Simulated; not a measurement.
Y: the change of pressure with volume per atom

Periodic Kohn-Sham DFT of a crystal at fixed atoms; pressure and stress are positive in compression; the energy is the free energy less that of spherical unpolarised free atoms; site moments are those in the method's own spheres, positive along +z. The results are calculated, by an electronic-structure code.

Cell of the first row (space group Fm-3m, No. 225):
```
Y
1.0
      0.0000     2.4347     2.4347
      2.4347     0.0000     2.4347
      2.4347     2.4347     0.0000
Y
1
Direct
  0.00000 0.00000 0.00000
```

Settings of every row: method frozen-core PAW; functional PBE; relativity scalar; k mesh 13x13x13; filling fermi-dirac; smearing width 0.05 eV; wave cutoff 420 eV; paw set soft_2.

Atom start moment: 0 on all atoms.

| row | volume per atom (Å³) | pressure (GPa) |
| --- | --- | --- |
| 1 | 28.865 | 5.56 |
| 2 | 29.77 | 3.899 |
| 3 | 30.691 | 2.402 |
| 4 | 31.612 | ? |
| 5 | 32.532 | -0.103 |

Question: what pressure should row 4 give?

Worked fit of pressure. Take u = (V_r/V)^(2/3) − 1 with V_r = 30.23 Å³ an atom, which is twice the finite (Eulerian) strain; such expansions in the strain, on which the Birch-Murnaghan equation of state is built, carry the rest volume and the bulk modulus. The shown rows have u = 0.03128, 0.01027, -0.01004, -0.04775. Least squares give pressure = 3.129 + 73.741 × u + 126.85 × u² GPa; a straight line predicts inner rows, each left out in turn, worse (root mean square 0.12 against 0.0014 GPa). The rows lie off it by 0.000, -0.001, 0.001, 0.000. The pressure vanishes at u = -0.0461, or V = 32.45 Å³ an atom, and there the bulk modulus at fixed shape and fractions is B = −V dP/dV = (2/3)(1 + u) dP/du = 39.5 GPa. The withheld row has u = -0.02936, so the fit gives 3.129 + 73.741 × (-0.02936) + 126.85 × (-0.02936)² = 1.073 GPa.

The calculation gave 1.074 GPa. The fit lies 0.001 GPa (0.018 % of the column's range) below it, one unit of the last digit.

Timing: 5 timed runs behind this needed 1.7 to 7.2 s of wall time each (median 1.9 s), on one thread (processor not recorded). The program was a development build.
